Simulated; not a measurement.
**InP under changes of volume**

One of the cells (25.728 Å³/atom); the others are scaled copies at fixed shape and fractional positions:

```
CELL_PARAMETERS angstrom
4.16811 0.00000 0.00000
-2.08406 3.60969 0.00000
0.00000 0.00000 6.83999
ATOMIC_POSITIONS crystal
In 0.33333 0.66667 0.00020
In 0.66667 0.33333 0.50020
P 0.33333 0.66667 0.37480
P 0.66667 0.33333 0.87480
```

Measurements of this composition are mostly on another form, of space group No. 216.

- Program: an electronic-structure code
- Functional: PBEsol
- Potentials or basis: built-in PAW
- Cutoff: 420 eV (not typed: the program's choice for these potentials)
- k mesh: 7 × 7 × 4
- Occupations: fermi-dirac, width 0.05 eV
- Spin: spin-orbit coupling, no magnetisation

| volume (Å³/atom) | energy over the lowest point (meV/atom) | pressure (GPa) | gap on the mesh (eV) | largest force (eV/Å) |
| --- | --- | --- | --- | --- |
| 24.184 | 11.99 | 3.5 | 0.88 | 0.013 |
| 24.699 | ? | ? | ? | ? |
| 25.213 | 0.00 | 0.4 | 0.65 | 0.002 |
| 25.728 | 1.03 | -1.0 | 0.53 | 0.003 |
| 26.242 | 6.06 | -2.1 | 0.42 | 0.007 |
| 26.757 | 14.68 | -3.2 | 0.32 | 0.011 |
| 27.272 | 26.48 | -4.1 | 0.21 | 0.014 |

Q: What does the run at 24.699 Å³/atom give?

A: Energy over the lowest point 3.47 meV/atom; pressure 1.8 GPa; gap on the mesh 0.76 eV; largest force 0.007 eV/Å.

Worked out: A Birch-Murnaghan fit of order 3 (a polynomial in V^(-2/3)) to the other rows has its minimum at 25.34 Å³/atom with B0 = V·E''(V) = 67 GPa and B' = 4.7 at fixed shape and positions, which overstates the stiffness. It gives 3.46 meV/atom at 24.699 Å³/atom, against the run's 3.47, and -dE/dV = 1.8 GPa, against 1.8. A straight line through the other rows of the gap, of slope -5.57 eV per unit of ln V (its deformation potential), gives 0.76 eV, against the run's 0.76.

Energies are extrapolated to zero smearing.

Caveats: odd divisions of the mesh miss points on the zone boundary, where band edges often lie, so the gap on the mesh can be too wide; the PAW data sets come from PBE, with cores solved anew for the run's functional, which leaves a small shift of forces and pressure.

Run times: 7 timed runs behind this (PBEsol single point with spin-orbit coupling; inputs of 4 atoms) took 26 to 36 s of wall time each (median 27 s), on 2 threads of Intel Xeon at 2.5 GHz (Skylake/Cascade Lake). Launch command: `dft run input.yaml --threads 2 --pin off --max-ram 5120MiB --backend cpu --events-out ev --progress --plain --runs-dir out`. The hosts were shared, and the program was a development build.
